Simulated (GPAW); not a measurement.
# WC (Qusongite) (P-6m2) in GPAW: a series of runs

One crystal, WC (Qusongite), is run at these levels: PBE+D4, PBEsol+D3(BJ), RPBE+D4, revPBE+D3(BJ); tasks: relaxation of cell and atoms.

All numbers are computed with GPAW 26.7.0; they aren't measurements. Logs are shortened: lines on timing, memory, paths and dates and some standing lists are left out, and cuts for length are marked. The log counts tension as positive stress, the text compression.

### Step 1. The structure

Symmetry: P-6m2, No. 187, hexagonal system. The conventional cell has a = 2.907 Å, b = 2.907 Å, c = 2.837 Å, α = 90.00°, β = 90.00°, γ = 120.00°. W (site symmetry -6m2) is surrounded by 6 C at 2.20 Å. C (site symmetry -6m2) is surrounded by 6 W at 2.20 Å.

### Step 2. Relaxation of cell and atoms, PBE+D4

The input, run.py:

```python
from ase import Atoms
from ase.calculators.mixing import SumCalculator
from ase.filters import FrechetCellFilter
from ase.io import write
from ase.optimize import BFGS
from dftd4.ase import DFTD4
from gpaw import GPAW, PW

atoms = Atoms(['W', 'C'],
              cell=[[2.9065, 0.0, 0.0],
                    [-1.45325, 2.5171028361, 0.0],
                    [0.0, 0.0, 2.8366]],
              scaled_positions=[[0.0, 0.0, 0.0],
                                [0.6666666667, 0.3333333333, 0.5]],
              pbc=True)

calc = GPAW(mode=PW(800),
            xc='PBE',
            kpts={'size': (10, 10, 9), 'gamma': True},
            occupations={'name': 'fermi-dirac', 'width': 0.05},
            nbands=19,
            convergence={'density': 1e-05, 'forces': 0.0001},
            maxiter=150,
            txt='gpaw.txt')
atoms.calc = SumCalculator([calc, DFTD4(method='pbe')])
opt = BFGS(FrechetCellFilter(atoms), trajectory='relax.traj', logfile='-')
done = opt.run(fmax=0.02, steps=40)
calc.write('gs.gpw')
write('result.traj', atoms)
print('Converged:', done)
print('Cell:', atoms.cell.cellpar().round(4))
print('Volume:', round(atoms.get_volume(), 4))
print(atoms.get_scaled_positions().round(5))
```

Potentials or basis: GPAW PAW data sets (gpaw-data 1.2.1), pw.

Launch:

```console
$ OMP_NUM_THREADS=1 python run.py
```

gpaw.txt:

```text
__  _  _
 | _ |_)|_||  |
 |__||  | ||/\| - 26.7.0

Input parameters:
  mode=PW(ecut=800.0),
  convergence={'density': 1e-05, 'forces': 0.0001},
  kpts=MonkhorstPack(size=(10, 10, 9), gamma=True),
  maxiter=150,
  nbands=19,
  occupations=Occupations(name='fermi-dirac', width=0.05),
  xc=XC(name='PBE')

Diagonalizing LCAO Hamiltonian
Converting LCAO to pw mode

           C

       W

Atoms  # Å, Bohr magnetons
|   | symbol |        x |        y |        z |    initial magnetic moments |
|---|--------|----------|----------|----------|-----------------------------|
| 0 |      W | 0.000000 | 0.000000 | 0.000000 | ( 0.0000,  0.0000,  0.0000) |
| 1 |      C | 1.453250 | 0.839034 | 1.418300 | ( 0.0000,  0.0000,  0.0000) |

Unit cell  # Å
| periodic |         x |        y |        z |  lengths |     angles |
|----------|-----------|----------|----------|----------|------------|
|      yes |  2.906500 | 0.000000 | 0.000000 | 2.906500 |  90.000000 |
|      yes | -1.453250 | 2.517103 | 0.000000 | 2.906500 |  90.000000 |
|      yes |  0.000000 | 0.000000 | 2.836600 | 2.836600 | 120.000000 |

Number of symmetries: 12
Symmetry operations  # r_c * U_cc + t_c -> r_c
|    | kind |            matrix            |
|----|------|------------------------------|
|  0 |  σ   |  1, 1, 0,  0,-1, 0,  0, 0, 1 |
|  1 |  C2  |  1, 1, 0,  0,-1, 0,  0, 0,-1 |
|  2 |  E   |  1, 0, 0,  0, 1, 0,  0, 0, 1 |
|  3 |  σ   |  1, 0, 0,  0, 1, 0,  0, 0,-1 |
|  4 |  C3  |  0, 1, 0, -1,-1, 0,  0, 0, 1 |
|  5 |  S3  |  0, 1, 0, -1,-1, 0,  0, 0,-1 |
|  6 |  σ   |  0,-1, 0, -1, 0, 0,  0, 0, 1 |
|  7 |  C2  |  0,-1, 0, -1, 0, 0,  0, 0,-1 |
|  8 |  σ   | -1, 0, 0,  1, 1, 0,  0, 0, 1 |
|  9 |  C2  | -1, 0, 0,  1, 1, 0,  0, 0,-1 |
| 10 |  C3  | -1,-1, 0,  1, 0, 0,  0, 0, 1 |
| 11 |  S3  | -1,-1, 0,  1, 0, 0,  0, 0,-1 |

BZ-sampling:
  Number of BZ points: 900
  Number of IBZ points: 70
[... 130 lines left out ...]
SCF iterations
|iter     | |      energy | eigst |  dens |force |
|---------|-|-------------|-------|-------|------|
|iter:   1| |  -22.658620 | -0.14 |       |      |
|iter:   2| |  -22.177524 | -2.66 | -0.93 |      |
|iter:   3| |  -21.104123 | -1.68 | -0.99 |      |
|iter:   4| |  -21.112061 | -3.64 | -1.70 |      |
|iter:   5| |  -21.119403 | -3.67 | -1.93 |      |
|iter:   6| |  -21.119352c| -5.62 | -3.06 |      |
|iter:   7| |  -21.119353c| -6.84 | -3.63 |      |
|iter:   8| |  -21.119353c| -8.13c| -4.29 |      |
|iter:   9| |  -21.119353c| -8.17c| -4.98 |      |
|iter:  10| |  -21.119353c| -9.10c| -5.74c|      |
|iter:  11| |  -21.119353c|-10.19c| -6.59c|-16.38c|

Converged in 11 steps
Energy contributions relative to reference atoms: (reference = -439799.299771)

Energy contributions:
  Kinetic:          17.170678
  Coulomb:         -18.857529
  Zero:              0.060787
  External:          0.000000
  Xc:              -19.492350
  Entropy:          -0.001880
  Spinorbit:         0.000000
  ----------------------------
  Free energy:     -21.120293
  Extrapolated:    -21.119353
[... 29 lines left out ...]
Stress tensor  # eV/Ang^3
|         x |         y |         z |
|-----------|-----------|-----------|
| -0.034880 | -0.000000 |  0.000000 |
|  0.000000 | -0.034880 |  0.000000 |
|  0.000000 |  0.000000 | -0.030731 |

Forces  # eV/Ang
|        x |        y |       z |
|----------|----------|---------|
|  0.00000 | -0.00000 | 0.00000 |  # W    0
| -0.00000 |  0.00000 | 0.00000 |  # C    1

Diagonalizing LCAO Hamiltonian
Converting LCAO to pw mode

           C

       W

Atoms  # Å, Bohr magnetons
|   | symbol |         x |        y |        z |    initial magnetic moments |
|---|--------|-----------|----------|----------|-----------------------------|
| 0 |      W | -0.000000 | 0.000000 | 0.000000 | ( 0.0000,  0.0000,  0.0000) |
| 1 |      C |  1.452303 | 0.838487 | 1.416930 | ( 0.0000,  0.0000,  0.0000) |

Unit cell  # Å
| periodic |         x |         y |         z |  lengths |     angles |
|----------|-----------|-----------|-----------|----------|------------|
|      yes |  2.904605 | -0.000000 |  0.000000 | 2.904605 |  90.000000 |
|      yes | -1.452303 |  2.515462 | -0.000000 | 2.904605 |  90.000000 |
|      yes |  0.000000 |  0.000000 |  2.833860 | 2.833860 | 120.000000 |

Number of symmetries: 4
Symmetry operations  # r_c * U_cc + t_c -> r_c
|   | kind |            matrix            |
|---|------|------------------------------|
| 0 |  E   |  1, 0, 0,  0, 1, 0,  0, 0, 1 |
| 1 |  σ   |  1, 0, 0,  0, 1, 0,  0, 0,-1 |
| 2 |  σ   |  0,-1, 0, -1, 0, 0,  0, 0, 1 |
| 3 |  C2  |  0,-1, 0, -1, 0, 0,  0, 0,-1 |

BZ-sampling:
  Number of BZ points: 900
  Number of IBZ points: 155

  Monkhorst-Pack size: [10, 10, 9]
  Monkhorst-Pack shift: [0.05, 0.05, 0.0]
[... 127 lines left out ...]
SCF iterations
|iter     | |      energy | eigst |  dens |force |
|---------|-|-------------|-------|-------|------|
|iter:   1| |  -22.658107 | -0.13 |       |      |
|iter:   2| |  -22.177249 | -2.66 | -0.93 |      |
|iter:   3| |  -21.102293 | -1.68 | -0.99 |      |
|iter:   4| |  -21.110295 | -3.64 | -1.70 |      |
|iter:   5| |  -21.117628 | -3.68 | -1.93 |      |
|iter:   6| |  -21.117579c| -5.64 | -3.07 |      |
|iter:   7| |  -21.117581c| -6.84 | -3.63 |      |
|iter:   8| |  -21.117581c| -8.14c| -4.30 |      |
|iter:   9| |  -21.117581c| -8.18c| -4.99 |      |
|iter:  10| |  -21.117581c| -9.11c| -5.75c|      |
|iter:  11| |  -21.117581c|-10.19c| -6.59c|-7.96c|

Converged in 11 steps
Energy contributions relative to reference atoms: (reference = -439799.299771)

Energy contributions:
  Kinetic:          17.704300
  Coulomb:         -19.306269
  Zero:              0.060836
  External:          0.000000
  Xc:              -19.575509
  Entropy:          -0.001876
  Spinorbit:         0.000000
  ----------------------------
  Free energy:     -21.118519
  Extrapolated:    -21.117581
[... 29 lines left out ...]
Stress tensor  # eV/Ang^3
|         x |         y |         z |
|-----------|-----------|-----------|
| -0.040050 |  0.000000 |  0.000000 |
|  0.000000 | -0.040050 |  0.000000 |
|  0.000000 |  0.000000 | -0.038273 |

Forces  # eV/Ang
|        x |       y |       z |
|----------|---------|---------|
| -0.00000 | 0.00000 | 0.00000 |  # W    0
| -0.00000 | 0.00000 | 0.00000 |  # C    1

Interpolating wave functions to new cell

           C

       W

Atoms  # Å, Bohr magnetons
|   | symbol |         x |        y |         z |    initial magnetic moments |
|---|--------|-----------|----------|-----------|-----------------------------|
| 0 |      W | -0.000000 | 0.000000 | -0.000000 | ( 0.0000,  0.0000,  0.0000) |
| 1 |      C |  1.451580 | 0.838070 |  1.415876 | ( 0.0000,  0.0000,  0.0000) |

Unit cell  # Å
| periodic |         x |         y |        z |  lengths |     angles |
|----------|-----------|-----------|----------|----------|------------|
|      yes |  2.903160 | -0.000000 | 0.000000 | 2.903160 |  90.000000 |
|      yes | -1.451580 |  2.514210 | 0.000000 | 2.903160 |  90.000000 |
|      yes |  0.000000 |  0.000000 | 2.831752 | 2.831752 | 120.000002 |

Number of symmetries: 4
Symmetry operations  # r_c * U_cc + t_c -> r_c
|   | kind |            matrix            |
|---|------|------------------------------|
| 0 |  E   |  1, 0, 0,  0, 1, 0,  0, 0, 1 |
| 1 |  σ   |  1, 0, 0,  0, 1, 0,  0, 0,-1 |
| 2 |  σ   |  0,-1, 0, -1, 0, 0,  0, 0, 1 |
| 3 |  C2  |  0,-1, 0, -1, 0, 0,  0, 0,-1 |

BZ-sampling:
  Number of BZ points: 900
  Number of IBZ points: 155

  Monkhorst-Pack size: [10, 10, 9]
  Monkhorst-Pack shift: [0.05, 0.05, 0.0]
[... 127 lines left out ...]
SCF iterations
|iter     | |      energy | eigst |  dens |force |
|---------|-|-------------|-------|-------|------|
|iter:   1| |  -21.116088 | -3.60 |       |      |
|iter:   2| |  -21.116075 | -6.69 | -3.14 |      |
|iter:   3| |  -21.116027c| -5.77 | -3.19 |      |
|iter:   4| |  -21.116028c| -6.89 | -3.86 |      |
|iter:   5| |  -21.116029c| -8.23c| -4.46 |      |
|iter:   6| |  -21.116029c| -7.66c| -4.85 |      |
|iter:   7| |  -21.116029c| -8.87c| -5.64c|      |
|iter:   8| |  -21.116029c| -9.76c| -6.15c|-7.90c|

Converged in 8 steps
Energy contributions relative to reference atoms: (reference = -439799.299771)

Energy contributions:
  Kinetic:          18.115812
  Coulomb:         -19.652336
  Zero:              0.060866
  External:          0.000000
  Xc:              -19.639435
  Entropy:          -0.001874
  Spinorbit:         0.000000
  ----------------------------
  Free energy:     -21.116966
  Extrapolated:    -21.116029
[... 29 lines left out ...]
Stress tensor  # eV/Ang^3
|         x |         y |         z |
|-----------|-----------|-----------|
| -0.044039 |  0.000000 |  0.000000 |
|  0.000000 | -0.044039 |  0.000000 |
|  0.000000 |  0.000000 | -0.044122 |

Forces  # eV/Ang
|        x |       y |       z |
|----------|---------|---------|
| -0.00000 | 0.00000 | 0.00000 |  # W    0
| -0.00000 | 0.00000 | 0.00000 |  # C    1

# Writing to gs.gpw (mode='')
```

It took 90 s on 1 thread of Arm Neoverse V2, shared host; peak memory 0.29 GiB.

Results:

| Quantity | Value |
| --- | --- |
| Free energy | -22.0955 eV |
| Relaxed volume | 10.33 Å³/atom |
| Relaxed cell | a = 2.903 Å, b = 2.903 Å, c = 2.832 Å, α = 90.00°, β = 90.00°, γ = 120.00° |
| Space group after relaxing (to 0.05 Å) | P-6m2 (No. 187) |
| Energy gained by relaxing | 0.2 meV/atom |
| Ionic steps | 3 |
| Pressure after relaxing | 0.0 GPa |
| Band gap on the k mesh | none (metal or under the smearing width) |
| Dispersion energy per atom | -0.489 eV |

The path:
| step | energy change (eV) | largest force (eV/Å) | pressure (GPa) | volume (Å³) |
| --- | --- | --- | --- | --- |
| 1 | 0.0000 | 0.0000 | -1.64 | 20.75 |
| 2 | -0.0003 | 0.0000 | -0.71 | 20.71 |
| 3 | -0.0003 | 0.0000 | 0.00 | 20.67 |

Final structure:
```
CELL_PARAMETERS angstrom
2.90316 0.00000 0.00000
-1.45158 2.51421 0.00000
0.00000 0.00000 2.83175
ATOMIC_POSITIONS crystal
W 0.00000 0.00000 0.00000
C 0.66667 0.33333 0.50000
```

Levels at points of the mesh, in eV from the Fermi level:
```tsv
k point	band 7	band 8	band 9	band 10	band 11	band 12
(0.00, 0.00, 0.00)	-3.34	-3.34	0.09	3.26	3.26	5.65
(0.50, 0.00, 0.00)	-3.62	-3.57	-0.47	2.36	4.56	4.91
(0.50, 0.50, 0.00)	-3.62	-3.57	-0.47	2.36	4.56	4.91
```

Caveat: the real-space grid changes only in steps as the cell moves; pairwise dispersion overbinds metals, which lowers pressure and volume. Spin-orbit coupling is left out, which matters for the levels of W.

(Continued in part 2 of 2.)
